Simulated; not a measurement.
**Rb2ReF6: equation of state with PBE**

The system is Rb2ReF6.

```xyz
9
Lattice="6.0229 0.0000 0.0000 -3.0114 5.2160 0.0000 0.0000 0.0000 4.7094" Properties=species:S:1:pos:R:3 pbc="T T T"
Re    0.0000    0.0000    2.3547
Rb    3.0114    1.7387    0.9696
Rb    0.0000    3.4773    3.7398
F     1.5695    4.3835    1.2931
F     1.4419    0.8325    3.4163
F     0.0000    1.6650    1.2931
F     3.0114    3.5510    3.4163
F    -1.5695    4.3835    1.2931
F     4.5810    0.8325    3.4163
```

The cell comes from a database or a generator and needn't be the stable form of this composition.

```json
{
  "Program": "unnamed code",
  "Task": "equation of state",
  "Functional": "PBE",
  "Potentials or basis": "built-in PAW",
  "Cutoff": "420 eV",
  "Density cutoff": "1680 eV",
  "k mesh": "5 × 5 × 6",
  "Occupations": "fermi-dirac, width 0.05 eV",
  "Spin": "no spin polarisation"
}
```

```json
{
  "Equilibrium volume": "16.82 Å³/atom",
  "Bulk modulus at fixed shape and positions": "77 GPa",
  "Pressure derivative of the bulk modulus": "4.5"
}
```

Energy against volume, from the lowest point:
| volume (Å³/atom) | energy (meV/atom) |
| --- | --- |
| 15.452 | 31.30 |
| 15.781 | 17.40 |
| 16.110 | 7.82 |
| 16.438 | 2.19 |
| 16.767 | 0.00 |
| 17.096 | 1.03 |
| 17.425 | 4.82 |

All runs of the series together: 19 s on 4 threads of Arm Neoverse V2 (shared host).

Caveat: the cell was scaled at fixed shape and fractional positions, which overstates the stiffness of a crystal with free parameters, most of all of layers and chains. Spin-orbit coupling is left out, which matters for the levels of Re.
